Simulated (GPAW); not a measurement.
# Cu2O (Cuprite) (Pn-3m) in GPAW: a series of runs

One crystal, Cu2O (Cuprite), is run at these levels: revPBE+D4, PBE+D4, RPBE+D4, vdW-DF2, PBE+D3(BJ); tasks: equation of state.

All numbers are computed with GPAW 26.7.0; they aren't measurements. Logs are shortened: lines on timing, memory, paths and dates and some standing lists are left out, and cuts for length are marked. The log counts tension as positive stress, the text compression.

**The experiment to reproduce.**

“Phonons, Nature of Bonding and Their Relation to Anomalous Thermal Expansion Behavior of M2O (M=Au, Ag, Cu)”, 2013, arxiv:1311.4701 quotes, for a bulk crystal of Cu2O: bulk modulus 112 GPa.

How close the calculation comes is told below.

## (1) Starting point

Symmetry: Pn-3m, No. 224, cubic system. Conventional cell: a = 4.260 Å, b = 4.260 Å, c = 4.260 Å, α = 90.00°, β = 90.00°, γ = 90.00°. Cu (site symmetry -3m) has 2 O at 1.84 Å as nearest neighbours. O (site symmetry -43m) is surrounded by 4 Cu at 1.84 Å.

## (2) Equation of state, revPBE+D4

Contents of run.py:

```python
from ase.calculators.mixing import SumCalculator
from ase.eos import EquationOfState
from ase.io import Trajectory, read
from ase.units import GPa
from dftd4.ase import DFTD4
from gpaw import GPAW, PW

atoms = read('Cu2O.cif')

traj = Trajectory('eos.traj', 'w')
volumes, energies = [], []
for x in [0.94, 0.96, 0.98, 1.0, 1.02, 1.04, 1.06]:
    a = atoms.copy()
    a.set_cell(atoms.cell * x**(1 / 3), scale_atoms=True)
    calc = GPAW(mode=PW(800),
                xc='revPBE',
                kpts={'size': (5, 5, 5), 'gamma': True},
                occupations={'name': 'fermi-dirac', 'width': 0.05},
                nbands=51,
                convergence={'density': 1e-05, 'energy': 1e-05},
                maxiter=150,
                txt=f'eos-{x:.2f}.txt')
    a.calc = SumCalculator([calc, DFTD4(method='revpbe')])
    energies.append(a.get_potential_energy())
    volumes.append(a.get_volume())
    p = -a.get_stress()[:3].mean() / GPa
    calc.write(f'eos-{x:.2f}.gpw')
    traj.write(a)
    print(f'{x:.2f} {volumes[-1]:10.4f} A^3 {energies[-1]:14.6f} eV {p:9.3f} GPa', flush=True)

v0, e0, B = EquationOfState(volumes, energies, eos='birchmurnaghan').fit()
print(f'V0 = {v0:.4f} A^3, E0 = {e0:.6f} eV, B0 = {B / GPa:.2f} GPa')
```

Contents of Cu2O.cif:

```cif
data_Cu2O
_cell_length_a 4.26000000
_cell_length_b 4.26000000
_cell_length_c 4.26000000
_cell_angle_alpha 90.00000000
_cell_angle_beta 90.00000000
_cell_angle_gamma 90.00000000
_space_group_name_H-M_alt 'P1'
_space_group_name_Hall 'P 1'
_space_group_IT_number 1
loop_
_space_group_symop_operation_xyz
'x,y,z'
loop_
_atom_site_label
_atom_site_type_symbol
_atom_site_symmetry_multiplicity
_atom_site_Wyckoff_symbol
_atom_site_fract_x
_atom_site_fract_y
_atom_site_fract_z
_atom_site_occupancy
Cu1 Cu 1 a 0.7500000000 0.2500000000 0.7500000000 1
Cu2 Cu 1 a 0.7500000000 0.7500000000 0.2500000000 1
Cu3 Cu 1 a 0.2500000000 0.7500000000 0.7500000000 1
Cu4 Cu 1 a 0.2500000000 0.2500000000 0.2500000000 1
O1 O 1 a 0.5000000000 0.5000000000 0.5000000000 1
O2 O 1 a 0.0000000000 0.0000000000 0.0000000000 1
```

Potentials or basis: the program's PAW data sets (release 1.2.1) made for this functional, pw.

Run with:

```console
$ OMP_NUM_THREADS=1 python run.py
```

The program printed:

```text
__  _  _
 | _ |_)|_||  |
 |__||  | ||/\| - 26.7.0

Input parameters:
  mode=PW(ecut=800.0),
  convergence={'density': 1e-05, 'energy': 1e-05},
  kpts=MonkhorstPack(size=(5, 5, 5), gamma=True),
  maxiter=150,
  nbands=51,
  occupations=Occupations(name='fermi-dirac', width=0.05),
  xc=XC(name='revPBE')

Diagonalizing LCAO Hamiltonian
Converting LCAO to pw mode
    .---------.
   /|         |
  / | Cu      |
 *  |         |
 |  |  O CuCu |
 |  .---------.
 | /Cu       /
 |/         /
 O---------*

Atoms  # Å, Bohr magnetons
|   | symbol |        x |        y |        z |    initial magnetic moments |
|---|--------|----------|----------|----------|-----------------------------|
| 0 |     Cu | 3.129778 | 1.043259 | 3.129778 | ( 0.0000,  0.0000,  0.0000) |
| 1 |     Cu | 3.129778 | 3.129778 | 1.043259 | ( 0.0000,  0.0000,  0.0000) |
| 2 |     Cu | 1.043259 | 3.129778 | 3.129778 | ( 0.0000,  0.0000,  0.0000) |
| 3 |     Cu | 1.043259 | 1.043259 | 1.043259 | ( 0.0000,  0.0000,  0.0000) |
| 4 |      O | 2.086518 | 2.086518 | 2.086518 | ( 0.0000,  0.0000,  0.0000) |
| 5 |      O | 0.000000 | 0.000000 | 0.000000 | ( 0.0000,  0.0000,  0.0000) |

Unit cell  # Å
| periodic |        x |        y |        z |  lengths |    angles |
|----------|----------|----------|----------|----------|-----------|
|      yes | 4.173037 | 0.000000 | 0.000000 | 4.173037 | 90.000000 |
|      yes | 0.000000 | 4.173037 | 0.000000 | 4.173037 | 90.000000 |
|      yes | 0.000000 | 0.000000 | 4.173037 | 4.173037 | 90.000000 |

Number of symmetries: 24
Symmetry operations  # r_c * U_cc + t_c -> r_c
|    | kind |            matrix            |
|----|------|------------------------------|
|  0 |  E   |  1, 0, 0,  0, 1, 0,  0, 0, 1 |
|  1 |  σ   |  1, 0, 0,  0, 0, 1,  0, 1, 0 |
|  2 |  σ   |  1, 0, 0,  0, 0,-1,  0,-1, 0 |
|  3 |  C2  |  1, 0, 0,  0,-1, 0,  0, 0,-1 |
|  4 |  σ   |  0, 1, 0,  1, 0, 0,  0, 0, 1 |
|  5 |  C3  |  0, 1, 0,  0, 0, 1,  1, 0, 0 |
|  6 |  C3  |  0, 1, 0,  0, 0,-1, -1, 0, 0 |
|  7 |  S4  |  0, 1, 0, -1, 0, 0,  0, 0,-1 |
|  8 |  C3  |  0, 0, 1,  1, 0, 0,  0, 1, 0 |
|  9 |  σ   |  0, 0, 1,  0, 1, 0,  1, 0, 0 |
| 10 |  S4  |  0, 0, 1,  0,-1, 0, -1, 0, 0 |
| 11 |  C3  |  0, 0, 1, -1, 0, 0,  0,-1, 0 |
| 12 |  C3  |  0, 0,-1,  1, 0, 0,  0,-1, 0 |
| 13 |  σ   |  0, 0,-1,  0, 1, 0, -1, 0, 0 |
| 14 |  S4  |  0, 0,-1,  0,-1, 0,  1, 0, 0 |
| 15 |  C3  |  0, 0,-1, -1, 0, 0,  0, 1, 0 |
| 16 |  S4  |  0,-1, 0,  1, 0, 0,  0, 0,-1 |
| 17 |  C3  |  0,-1, 0,  0, 0, 1, -1, 0, 0 |
| 18 |  C3  |  0,-1, 0,  0, 0,-1,  1, 0, 0 |
| 19 |  σ   |  0,-1, 0, -1, 0, 0,  0, 0, 1 |
| 20 |  C2  | -1, 0, 0,  0, 1, 0,  0, 0,-1 |
| 21 |  S4  | -1, 0, 0,  0, 0, 1,  0,-1, 0 |
| 22 |  S4  | -1, 0, 0,  0, 0,-1,  0, 1, 0 |
| 23 |  C2  | -1, 0, 0,  0,-1, 0,  0, 0, 1 |

BZ-sampling:
  Number of BZ points: 125
  Number of IBZ points: 10

  Monkhorst-Pack size: [5, 5, 5]
  Monkhorst-Pack shift: [0, 0, 0]

K-points  # in reciprocal-cell coordinates
|   |                                coordinates |     weight |
|---|--------------------------------------------|------------|
| 0 | (  0.00000000,   0.00000000,   0.00000000) | 0.00800000 |
| 1 | (  0.20000000,   0.00000000,   0.00000000) | 0.04800000 |
| 2 | (  0.20000000,   0.20000000,   0.00000000) | 0.09600000 |
| 3 | (  0.20000000,   0.20000000,   0.20000000) | 0.06400000 |
| 4 | (  0.40000000,   0.00000000,   0.00000000) | 0.04800000 |
| 5 | (  0.40000000,   0.20000000,   0.00000000) | 0.19200000 |
| 6 | (  0.40000000,   0.20000000,   0.20000000) | 0.19200000 |
| 7 | (  0.40000000,   0.40000000,   0.00000000) | 0.09600000 |
| 8 | (  0.40000000,   0.40000000,   0.20000000) | 0.19200000 |
| 9 | (  0.40000000,   0.40000000,   0.40000000) | 0.06400000 |

Plane wave coefficients: 3759
Cutoff: 800.0 eV

Spin-components: 1 (collinear spins)
Bands:           51
Projectors:      34
Spin-degeneracy: 2
Datatype:        complex128

Parallelization:
  kpt:    1
  domain: 1
  band:   1

Density:
  Valence electrons: 56.0
  Components: 1
  Grid points: [28 28 28]
  Charge: 0.0  # |e|

Potential:
  Grid points: [28 28 28]

species:
  Cu:
    name:    Copper
    Z:       29.0
    valence: 11
    core:    18
    charge:  0.0  # [|e|]
    compensation charges:
      type: gauss
      rc: 0.33  # [Å]
      lmax: 2
    cutoffs:
      filter: 2.06  # [Å]
      core: 2.43  # [Å]
    projectors
    | kind |    occ | energy [eV] | rcut [Å] |
    |------|--------|-------------|----------|
    |   4s |  1.000 |      -4.507 |    1.164 |
    |   4p |  0.000 |      -0.684 |    1.164 |
    |   3d | 10.000 |      -4.958 |    1.058 |
    |    s |        |      22.704 |    1.164 |
    |    p |        |      26.527 |    1.164 |
    |    d |        |      22.253 |    1.058 |

    Using partial waves for Cu as LCAO basis

  O:
    name:    Oxygen
    Z:       8.0
    valence: 6
    core:    2
    charge:  0.0  # [|e|]
    compensation charges:
      type: gauss
      rc: 0.21  # [Å]
      lmax: 2
    cutoffs:
      filter: 1.17  # [Å]
      core: 0.83  # [Å]
    projectors
    | kind |    occ | energy [eV] | rcut [Å] |
    |------|--------|-------------|----------|
    |   2s |  2.000 |     -23.998 |    0.688 |
    |   2p |  4.000 |      -8.969 |    0.598 |
    |    s |        |       3.214 |    0.688 |
    |    p |        |      18.243 |    0.598 |
    |    d |        |       0.000 |    0.619 |

    Using partial waves for O as LCAO basis

Reference energy: -184187.085538  # eV

eigensolver:
  PPCG
  Converge bands: occupied
  niter=2

density mixing:
  MSR1-Mixer
  Pratt-step length: 0.05
  Maximum mixing coefficient: 0.75
  Old densities: 10
  SVD Regularization: 0.005
  Good broyden scale: 1.0
  Trust region scale: 1.0
  Backstep threshold: 4.0
  History deletion threshold: 6.0
  Fourier metric: weight=20.0, sigma=0.015

occupation numbers:
  Fermi-Dirac:
    width: 0.0500  # eV

poisson solver:
  ecut: 6400.0  # eV

xc functional:
  name: revPBE with 2 nearest neighbor stencil

convergence criteria:
- Maximum integral of absolute [dens]ity change: 1e-05 electrons / valence electron
- Maximum [total energy] change in last 3 cyles: 1e-05 eV / valence electron
- Maximum integral of absolute [eigenst]ate change: 4e-08 eV^2 / valence electron
maximum number of iterations: 150

SCF iterations
|iter     | |      energy | eigst |  dens |
|---------|-|-------------|-------|-------|
|iter:   1| |  -30.719146 | +0.44 |       |
|iter:   2| |  -28.414385 | -1.54 | -0.98 |
|iter:   3| |  -24.797945 | -1.15 | -1.08 |
|iter:   4| |  -24.736574 | -2.92 | -1.72 |
|iter:   5| |  -24.717969 | -3.41 | -1.89 |
|iter:   6| |  -24.717380 | -4.14 | -2.40 |
|iter:   7| |  -24.717432 | -5.72 | -3.15 |
|iter:   8| |  -24.717452c| -5.86 | -3.67 |
|iter:   9| |  -24.717443c| -6.41 | -3.99 |
|iter:  10| |  -24.717443c| -8.37c| -4.50 |
|iter:  11| |  -24.717443c| -8.18c| -4.65 |
|iter:  12| |  -24.717443c| -9.59c| -5.78c|

Converged in 12 steps
Energy contributions relative to reference atoms: (reference = -184187.085538)

Energy contributions:
  Kinetic:           5.152792
  Coulomb:         -12.117603
  Zero:              0.796567
  External:          0.000000
  Xc:              -18.549185
  Entropy:          -0.000028
  Spinorbit:         0.000000
  ----------------------------
  Free energy:     -24.717457
  Extrapolated:    -24.717443

dipole moment: (-11.698783, -11.698783, -11.698783)  # |e|*Ang

Fermi level: 6.619
Eigenvalues  # (at kpt = [0.000, 0.000, 0.000])
| band index |      eig [eV] | occ [0-2] |
|------------|---------------|-----------|
|          0 |       -14.483 |     2.000 |
|        ... |               |           |
|         20 |         4.282 |     2.000 |
|         21 |         4.282 |     2.000 |
|         22 |         4.496 |     2.000 |
|         23 |         4.496 |     2.000 |
|         24 |         4.496 |     2.000 |
|         25 |         6.233 |     1.999 |
[... 8 lines left out ...]
|         34 |        15.766 |     0.000 |
|         35 |        15.766 |     0.000 |
|        ... |               |           |
|         50 |        30.309 |     0.000 |

Gap: 0.695 eV
Transition (v -> c):
  (s=0, k=0, n=27, [0.00, 0.00, 0.00]) -> (s=0, k=0, n=28, [0.00, 0.00, 0.00])
No difference between direct/indirect transitions

Stress tensor  # eV/Ang^3
|         x |         y |         z |
|-----------|-----------|-----------|
| -0.118811 |  0.000000 |  0.000000 |
|  0.000000 | -0.118811 | -0.000000 |
|  0.000000 | -0.000000 | -0.118811 |

# Writing to eos-0.94.gpw (mode='')
```

Wall time 2.9 min (1 thread of AMD EPYC 9R14 (Zen 4), shared host); peak memory 0.36 GiB.

What came out:

```
Equilibrium volume                      : 13.13 Å³/atom
Bulk modulus                            : 119 GPa
Pressure derivative of the bulk modulus : 4.7
```

Energy against volume, from the lowest point:
| volume (Å³/atom) | energy (meV/atom) |
| --- | --- |
| 12.112 | 34.11 |
| 12.369 | 18.29 |
| 12.627 | 7.71 |
| 12.885 | 1.76 |
| 13.142 | 0.00 |
| 13.400 | 2.04 |
| 13.658 | 7.33 |

Caveat: with these Cu and Au data sets, volumes or pressures lay over 1.5 % or 2 GPa off other programs in two to four cells of ten; the run has no spin polarisation.

## (3) Equation of state, PBE+D4

Changes to run.py since step 2:

```diff
@@ -7,3 +7,3 @@
 
-atoms = read('Cu2O.cif')
+atoms = read('Cu2O.xyz')
 
@@ -15,3 +15,3 @@
     calc = GPAW(mode=PW(800),
-                xc='revPBE',
+                xc='PBE',
                 kpts={'size': (5, 5, 5), 'gamma': True},
@@ -22,3 +22,3 @@
                 txt=f'eos-{x:.2f}.txt')
-    a.calc = SumCalculator([calc, DFTD4(method='revpbe')])
+    a.calc = SumCalculator([calc, DFTD4(method='pbe')])
     energies.append(a.get_potential_energy())
```

Contents of Cu2O.xyz:

```xyz
6
Lattice="4.2600000000 0.0000000000 0.0000000000 0.0000000000 4.2600000000 0.0000000000 0.0000000000 0.0000000000 4.2600000000" Properties=species:S:1:pos:R:3 pbc="T T T"
Cu     3.1950000000      1.0650000000      3.1950000000
Cu     3.1950000000      3.1950000000      1.0650000000
Cu     1.0650000000      3.1950000000      3.1950000000
Cu     1.0650000000      1.0650000000      1.0650000000
O      2.1300000000      2.1300000000      2.1300000000
O      0.0000000000      0.0000000000      0.0000000000
```

Potentials or basis: GPAW PAW data sets (gpaw-data 1.2.1), pw.

Run with:

```console
$ OMP_NUM_THREADS=1 python run.py
```

Wall time 2.8 min (1 thread of AMD EPYC 9R14 (Zen 4), shared host); peak memory 0.36 GiB.

It converged, with:

```
Equilibrium volume                      : 13.12 Å³/atom
Bulk modulus                            : 121 GPa
Pressure derivative of the bulk modulus : 4.7
```

Energy against volume, from the lowest point:
| volume (Å³/atom) | energy (meV/atom) |
| --- | --- |
| 12.112 | 33.90 |
| 12.369 | 18.02 |
| 12.627 | 7.46 |
| 12.885 | 1.60 |
| 13.142 | 0.00 |
| 13.400 | 2.24 |
| 13.658 | 7.81 |

Caveat: with these Cu and Au data sets, volumes or pressures lay over 1.5 % or 2 GPa off other programs in two to four cells of ten; the run has no spin polarisation.

(Part 1 of 3 ends here.)
